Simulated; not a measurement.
# CrSiTe3 (R-3): single point with PBE0

Aim: the single point of CrSiTe3 with PBE0.

All numbers are computed with an electronic-structure code; they aren't measurements. Logs are shortened: lines on timing, memory, paths and dates and some standing lists are left out, and cuts for length are marked.

## 1. Starting point

The structure is trigonal, space group R-3 (No. 148). The conventional cell has a = 6.831 Å, b = 6.831 Å, c = 21.773 Å, α = 90.00°, β = 90.00°, γ = 120.00°. Te (site symmetry 1) is surrounded by 1 Si at 2.53 Å and 2 Cr at 2.79 to 2.80 Å. Cr (site symmetry 3) has 6 Te at 2.79 to 2.80 Å as nearest neighbours. Around Si (site symmetry 3) lie 1 Si at 2.27 Å and 3 Te at 2.53 Å.

The cell is a database's computed one.

## 2. Single point, PBE0, collinear spin, ferromagnetic start

The input, input:

```
crystal:
  lattice:
    - [3.4152614328, 1.9718021076, 7.2576780084]
    - [-3.4152614328, 1.9718021076, 7.2576780084]
    - [0.0, -3.9436042152, 7.2576780084]
  atoms:
    - { symbol: Te, position: [0.43974779, 0.07765044, 0.72118351] }
    - { symbol: Te, position: [0.07765044, 0.72118351, 0.43974779] }
    - { symbol: Te, position: [0.72118351, 0.43974779, 0.07765044] }
    - { symbol: Te, position: [0.27881649, 0.56025221, 0.92234956] }
    - { symbol: Te, position: [0.92234956, 0.27881649, 0.56025221] }
    - { symbol: Te, position: [0.56025221, 0.92234956, 0.27881649] }
    - { symbol: Cr, position: [0.6661873, 0.6661873, 0.6661873], spin: 3.0 }
    - { symbol: Cr, position: [0.3338127, 0.3338127, 0.3338127], spin: 3.0 }
    - { symbol: Si, position: [0.05220242, 0.05220242, 0.05220242] }
    - { symbol: Si, position: [0.94779758, 0.94779758, 0.94779758] }
hamiltonian:
  xc: pbe0
  pseudopotentials: { kind: paw }
magnetization:
  spin_polarized: true
kpoints:
  mp_grid: { grid: [4, 4, 4] }
scf:
  occupations: { method: fermi_dirac, width: 0.05 }
output:
  forces: true
  stress: true
  eigenvalues: true
```

Potentials or basis: built-in PAW.

Output:

```text
Warning: output.stress: scf.convergence.dr2_threshold = 1e-7 eV (the SCF's general default) is looser than the 1e-9 eV advised for a printed stress (1e-10 eV for each atom of the cell: 10). What an SCF threshold leaves in a stress goes as its square root, and in the free energy as the threshold itself, and one threshold admits the most on a small cell: of the crystals measured, under no hybrid functional and no lock of the moments, on runs that ended without the residual-converged pass, on stresses that held no estimate of that error, the worst erred by over 100 MPa in a component at 1e-7 eV an atom and by under 5 at 1e-10. Set scf.convergence.dr2_threshold to 1e-9 eV or tighter. The threshold is an SCF's pass mark: one that does not reach it within its budget of iterations ends unconverged, or closes short of it on a stop that the run arms, and scf.convergence.dr2_threshold's page says what that costs each kind of run
Warning: output.stress: scf.exx.energy_threshold = 1e-6 eV is looser than the 1e-7 eV advised for a stress under a hybrid functional (1e-8 eV for each atom of the cell: 10). Every SCF of the exchange loop can meet its threshold on dr2 while the loop round them stops early: no threshold on dr2 bounds what that leaves in the stress. Set scf.exx.energy_threshold to 1e-7 eV or tighter. The threshold is the loop's pass mark: a loop that does not reach it within its budget of cycles ends unconverged, and scf.exx.energy_threshold's page has the law
GPUs: using 1 of 1 available (devices: 1).
Engine: dft, x86_64-unknown-linux-gnu
Pseudopotentials: kind: paw
Pseudopotential: Te, paw, valence charge 16, recommended cutoff 420 eV (normal), Te.paw
Pseudopotential: Cr, paw, valence charge 14, recommended cutoff 420 eV (normal), Cr.paw
Pseudopotential: Si, paw, valence charge 4, recommended cutoff 420 eV (normal), Si.paw
Functional definition: PBE0
  parameter a = 0.25
  parameter kappa = 0.804
  parameter beta = 0.06672455060314922
  exchange = (1 - a)*pbe_x(kappa = kappa, mu = beta*pi^2/3) + a*exact_x
  correlation = pbe_c(beta = beta)
device memory: the entry about to start is reckoned to put 3.8 GiB on a device that reports 38.4 GiB free (of which the cap on the GPU budget leaves the run 18.0 GiB)
GPU FFT provider: cuFFT
GPU libraries: cuBLAS 13.8.2, cuFFT 12.4.0, cuSOLVER 12.3.4
Crystal: 10 atoms, lattice volume = 293.249 Å³
Basis set: ecut = 420 eV, 5713 PW (Γ), exchange–correlation on 120×120×120 points (8 copies of the dense FFT grid, shifted against one another)
Bands: 83, of which v1, the nominal top of the filled ones, is band 66 counted from 1 (65 counted from 0)
Symmetry: 6 space group operations
Space group: R-3 (ITA 148), of the structure as read, at distance tolerance 6.6e-5 Å
Magnetic group: BNS 148.17 (UNI 1247), of the structure as read, at distance tolerance 6.6e-5 Å
k-points: 14 of 64
Non-local potential: Te, projectors of the file, l = 0: 2, l = 1: 2, l = 2: 2, l = 3: 2
Non-local potential: Cr, projectors of the file, l = 0: 3, l = 1: 2, l = 2: 3, l = 3: 1
Non-local potential: Si, projectors of the file, l = 0: 2, l = 1: 2, l = 2: 2
PAW form: soft (Blöchl's): semilocal exchange-correlation on the pseudo side does not see the compensation charge
PAW frozen core: Te, regenerated for the run's functional, and the local potential with it (the file was generated under x = pbe(κ = 0.804, μ = 0.2195149727645171), c = pbe(β = 0.06672455060314922))
PAW frozen core: Cr, regenerated for the run's functional, and the local potential with it (the file was generated under x = pbe(κ = 0.804, μ = 0.2195149727645171), c = pbe(β = 0.06672455060314922))
PAW frozen core: Si, regenerated for the run's functional, and the local potential with it (the file was generated under x = pbe(κ = 0.804, μ = 0.2195149727645171), c = pbe(β = 0.06672455060314922))
PAW one-centre angular grid: Te, 590 points (default); XC on 64 Gauss nodes
PAW one-centre angular grid: Cr, 590 points (default); XC on 64 Gauss nodes
PAW one-centre angular grid: Si, 110 points (default); XC on 64 Gauss nodes
Initial density: superposition of atomic densities (chi_scale 0.1, normalization cell)
Starting moments: Σ|m| = 6 μB on 2 of 10 sites
Initial wavefunctions: pseudopotential atomic-orbital guess
[... 74 lines left out ...]
SCF iter   3: F=—  HF=-49931.417152 eV  |F-HF|=—  |Δ(HF+E_count)|=   2.59e-9  Δρ=7.93e-7 (↑7.93e-7 ↓7.33e-7)  dr2=3.84e-10  dr2_m=1.35e-9  M=6.000 μB ∫|m|=8.659 μB  β_m=0.77  ethr=3.45e-12 (applied; sched 3.37e-12)  ⟨swp⟩=5.4  Hψ=5498  notcnv=0  defer=21
SCF iter   4: F=—  HF=-49931.417152 eV  |F-HF|=—  |Δ(HF+E_count)|=  7.35e-10  Δρ=3.55e-7 (↑2.75e-7 ↓3.55e-7)  dr2=4.85e-10  dr2_m=2.25e-10  M=6.000 μB ∫|m|=8.659 μB  β_m=0.76  ethr=2.63e-12 (applied; sched 1.00e-12)  ⟨swp⟩=3.0  Hψ=4445  notcnv=0
SCF iter   5: F=—  HF=-49931.417152 eV  |F-HF|=—  |Δ(HF+E_count)|=  3.27e-10  Δρ=4.79e-7 (↑4.79e-7 ↓6.14e-8)  dr2=1.49e-9  dr2_m=1.24e-10  M=6.000 μB ∫|m|=8.659 μB  β_m=0.59  ethr=2.69e-12 (applied; sched 1.00e-12)  ⟨swp⟩=2.6  Hψ=4360  notcnv=0
SCF iter   6: F=-49931.417152 eV  HF=-49931.417152 eV  |F-HF|=6.55e-11  |Δ(HF+E_count)|=  2.04e-10  Δρ=1.55e-7 (↑1.55e-7 ↓6.01e-8)  dr2=6.97e-11  dr2_m=2.83e-11  M=6.000 μB ∫|m|=8.659 μB  ethr=2.47e-12 (applied; sched 1.00e-12)  ⟨swp⟩=2.4  Hψ=4188  notcnv=0
SCF 4 converged in 6 iterations: F = -49931.417152 eV  dr2 = 6.97e-11
  Residual-converged pass: ⟨swp⟩=3.0  Hψ=4904  notcnv=0  max |occ|·‖R‖ = 2.6e-7 eV (tolerance 2.7e-7 eV)  dr2=5.75e-11  dr2_m=2.77e-11  dr2_onsite=2.39e-11  max |Δocc| = 1.4e-18
hybrid outer 3: dexx = +3.802e-8 eV, tail = 4.99e-10 eV, Δε = 3.66e-4 eV (about 1.77e-5 eV left of the loop's levels), ΔF = 1.05e-4 eV/Å (tail 5.61e-5)
this state was not tested for a lower state beside it, because the functional holds exact exchange (a hybrid, or Hartree-Fock), whose exchange loop this test does not read (fock_operator); the stability check (scf.self_checks: high) cannot read this state: a pseudopotential is PAW: the check reads norm-conserving sets alone
hybrid SCF converged: 3 outer / 24 inner (+10 warm-up), last move |dexx| = 3.80e-8 eV, tail = 4.99e-10 eV
Magnetization: 6.0000 μB (69.0000 up, 63.0000 down)
Absolute magnetization: 8.6729 μB (∫|ρ↑−ρ↓|, with the PAW one-centre terms)
Spin contamination: 0.5930 ħ² per cell (⟨S²⟩ above its minimum at these occupations)
Per-site moments (μB) at R_I (Å): [(-0.10237067268629697, 1.0416433332699981), (-0.10237067268629678, 1.041643333269998), (-0.10237067268629682, 1.0416433332699981), (-0.10237067268629711, 1.0416433332699981), (-0.10237067268629677, 1.0416433332699981), (-0.10237067268629681, 1.0416433332699981), (3.337516770039555, 1.152250856770389), (3.337516770039554, 1.1522508567703889), (0.01914382471320537, 0.9376991801576694), (0.019143824713205363, 0.9376991801576694)]
Free energy (F): -49931.417152 eV
Frozen-core exchange: fock
Harris-Foulkes:  -49931.417152 eV  (|F-HF|=6.55e-11)
Internal energy: -49931.417152 eV  (E = F + TS)
E sigma→0 (E₀):  -49931.417152 eV
Entropy (-TS):   -0.000000 eV (-0.000 meV/atom)
Fermi energy:    7.892953 eV
--- Per-component energies (eV) ---
  E_band       = -2552.458861
  E_kinetic    = 1843.139452
  E_local      = -13746.214166  (includes V_loc(G=0)·N_el)
  E_nonlocal   = -1651.180067
  E_hartree    = 7592.933998
  E_xc         = -872.869368
  E_vxc        = -826.561575  (∫ρ·V_xc dr)
  E_exx        = -449.861781  (= α·E_x^exact, valence–valence)
  E_paw        = -31231.402736  (= ΣΔE_a)
  E_vpaw       = -2457.785950  (= ΣTr[D̂ρ^β])
  E_aug_tail   = -0.000326  (compensation charges beyond the density's cutoff)
  E_ewald      = -11414.457127
  E_core_change = -1.505029  (= ΣΔE_core)
  E_smearing   = -0.000000  (= −TS)
  E_closure    = -0.000002  (closes the sum)
  Σ components = -49931.417152   (vs F -49931.417152, Δ=7.28e-12)
--- Forces (eV/Å), atoms counted from 1 ---
  atom   1  Te    -0.05211129    -0.06679346    -0.07250493
  atom   2  Te    -0.03178919     0.07852643    -0.07250493
  atom   3  Te     0.08390048    -0.01173297    -0.07250493
  atom   4  Te    -0.08390048     0.01173297     0.07250493
  atom   5  Te     0.03178919    -0.07852643     0.07250493
  atom   6  Te     0.05211129     0.06679346     0.07250493
  atom   7  Cr    -0.00000000    -0.00000000    -0.00120985
  atom   8  Cr     0.00000000     0.00000000     0.00120985
  atom   9  Si     0.00000000     0.00000000    -0.01608417
  atom  10  Si    -0.00000000    -0.00000000     0.01608417
  max |Σ_I F_I| component: 1.39e-17 eV/Å
--- Stress (GPa, compression-positive) ---
       -0.667249      -0.000000      -0.000000
        0.000000      -0.667249      -0.000000
       -0.000000      -0.000000      -0.060008
  P = ⅓ Tr σ = -0.4648 GPa (-4.648 kbar)
--- Band table (eV; the first three rows and the last of 28) ---
  k-point 0 ↑: bands = ["-71.2690", "-71.2689", "-41.1759", "-41.1759", "-41.1742", "-41.1742", "-41.1696", "-41.1689", "-31.9326", "-31.9326", "-31.9324", "-31.9324", "-31.9311", "-31.9305", "-31.8892", "-31.8892", "-31.8890", "-31.8890", "-31.8885", "-31.8878", "-31.8651", "-31.8651", "-31.8651", "-31.8644", "-31.8644", "-31.8635", "-31.7661", "-31.7635", "-31.7635", "-31.7633", "-31.7625", "-31.7625", "-31.7585", "-31.7565", "-31.7542", "-31.7542", "-31.7529", "-31.7529", "-6.8591", "-5.5923", "-4.4628", "-4.4628", "-4.4119", "-4.4119", "-2.2292", "0.2249", "1.5598", "1.8046", "1.8046", "2.0549", "2.3345", "2.3345", "3.5619", "3.6136", "3.9555", "3.9555", "4.1549", "4.1710", "4.1710", "4.5841", "4.5841", "4.6402", "4.6402", "5.4438", "5.5913", "5.5913", "6.5883", "7.0618", "7.0618", "9.2707", "9.2707", "9.8983", "9.8983", "10.8472", "10.8531", "11.6692", "11.6692", "12.0653", "12.8778", "12.8778", "13.3933", "13.5500", "13.6489"]
  k-point 1 ↑: bands = ["-71.2690", "-71.2689", "-41.1760", "-41.1757", "-41.1743", "-41.1741", "-41.1696", "-41.1691", "-31.9333", "-31.9330", "-31.9322", "-31.9321", "-31.9308", "-31.9303", "-31.8893", "-31.8891", "-31.8890", "-31.8889", "-31.8884", "-31.8879", "-31.8652", "-31.8652", "-31.8651", "-31.8644", "-31.8643", "-31.8636", "-31.7657", "-31.7635", "-31.7635", "-31.7633", "-31.7630", "-31.7625", "-31.7579", "-31.7560", "-31.7547", "-31.7542", "-31.7533", "-31.7529", "-6.6390", "-5.4524", "-4.9425", "-4.5964", "-4.5497", "-4.5030", "-1.9187", "0.1493", "1.6096", "1.8487", "1.8945", "2.5203", "2.8991", "3.0427", "3.3147", "3.6543", "3.9201", "3.9368", "4.0740", "4.2262", "4.3102", "4.4143", "4.4803", "4.5977", "4.9634", "5.1970", "5.4144", "5.6179", "5.7548", "6.4281", "6.6436", "9.1709", "9.2650", "9.4809", "9.7321", "11.1161", "11.3724", "11.6313", "11.8942", "12.1288", "12.7607", "12.9034", "13.0387", "13.4145", "13.8300"]
  k-point 2 ↑: bands = ["-71.2690", "-71.2690", "-41.1761", "-41.1753", "-41.1747", "-41.1741", "-41.1695", "-41.1692", "-31.9338", "-31.9336", "-31.9318", "-31.9317", "-31.9307", "-31.9304", "-31.8893", "-31.8891", "-31.8890", "-31.8889", "-31.8883", "-31.8881", "-31.8653", "-31.8652", "-31.8650", "-31.8644", "-31.8641", "-31.8638", "-31.7650", "-31.7638", "-31.7634", "-31.7634", "-31.7633", "-31.7625", "-31.7569", "-31.7556", "-31.7551", "-31.7543", "-31.7540", "-31.7530", "-6.2361", "-5.5602", "-5.2129", "-4.7786", "-4.6736", "-4.6517", "-1.6535", "0.1313", "1.8598", "2.0540", "2.5697", "2.7231", "2.9448", "3.3712", "3.4879", "3.4968", "3.6834", "3.8209", "3.8881", "4.0218", "4.3499", "4.3877", "4.5332", "4.5456", "4.9145", "5.2790", "5.5288", "5.5479", "5.6857", "5.7373", "6.5062", "8.8420", "9.4532", "9.4928", "9.6731", "10.7207", "10.8532", "11.3441", "11.9269", "12.2018", "12.2464", "12.8076", "13.0201", "13.7179", "13.7546"]
  k-point 13 ↓: bands = ["-67.0625", "-67.0621", "-36.6766", "-36.6756", "-36.5853", "-36.5853", "-36.5805", "-36.5805", "-31.9539", "-31.9539", "-31.9536", "-31.9536", "-31.9522", "-31.9515", "-31.9187", "-31.9187", "-31.9183", "-31.9183", "-31.9181", "-31.9168", "-31.8913", "-31.8905", "-31.8905", "-31.8902", "-31.8902", "-31.8887", "-31.8015", "-31.7990", "-31.7990", "-31.7978", "-31.7977", "-31.7976", "-31.7976", "-31.7964", "-31.7938", "-31.7938", "-31.7926", "-31.7926", "-6.8447", "-5.9818", "-4.6599", "-4.6599", "-4.6375", "-4.6375", "-2.1514", "0.2800", "2.1559", "2.1559", "2.3949", "2.4044", "2.5794", "2.5794", "3.6078", "4.4946", "4.9665", "4.9665", "5.0937", "5.0937", "5.3519", "5.9007", "5.9007", "6.8116", "6.8116", "10.5057", "10.9196", "10.9456", "10.9456", "11.0232", "11.0232", "11.3741", "11.5562", "11.5562", "12.0073", "12.0379", "12.0379", "12.2169", "12.2169", "12.6074", "13.4097", "13.4097", "14.0545", "14.4282", "14.7297"]
```

Wall time 3 min (1 × NVIDIA H100 80GB HBM3 with 2 threads of AMD EPYC 7R13 (Zen 3), shared host); peak memory 6.4 GiB.

What came out:

```yaml
Free_energy: -49931.4172 eV
Pressure: -0.5 GPa
Largest_force: 0.112 eV/Å
Band_gap_on_the_k_mesh: 1.69 eV, indirect (least direct gap 1.93 eV)
Net_moment: 6.00 μB per cell
Absolute_moment: 8.67 μB per cell
Site_moments: Te -0.10; Cr +3.34; Si +0.02 μB
```

Forces in eV/Å, atoms in the order of the input:
```
Te  -0.052 -0.067 -0.073
Te  -0.032  0.079 -0.073
Te   0.084 -0.012 -0.073
Te  -0.084  0.012  0.073
Te   0.032 -0.079  0.073
Te   0.052  0.067  0.073
Cr   0.000  0.000 -0.001
Cr   0.000  0.000  0.001
Si   0.000  0.000 -0.016
Si   0.000  0.000  0.016
```

Caveat: the magnetic or orbital state may not be the lowest; spin-orbit coupling is left out, which moves the levels of the heavy elements; only a ferromagnetic start was run, and an antiferromagnetic order may lie lower in energy; the PAW data sets come from PBE, with cores solved anew for the run's functional, which leaves a small shift of forces and pressure; the thresholds are loose for stress. A k mesh can miss the band edges.
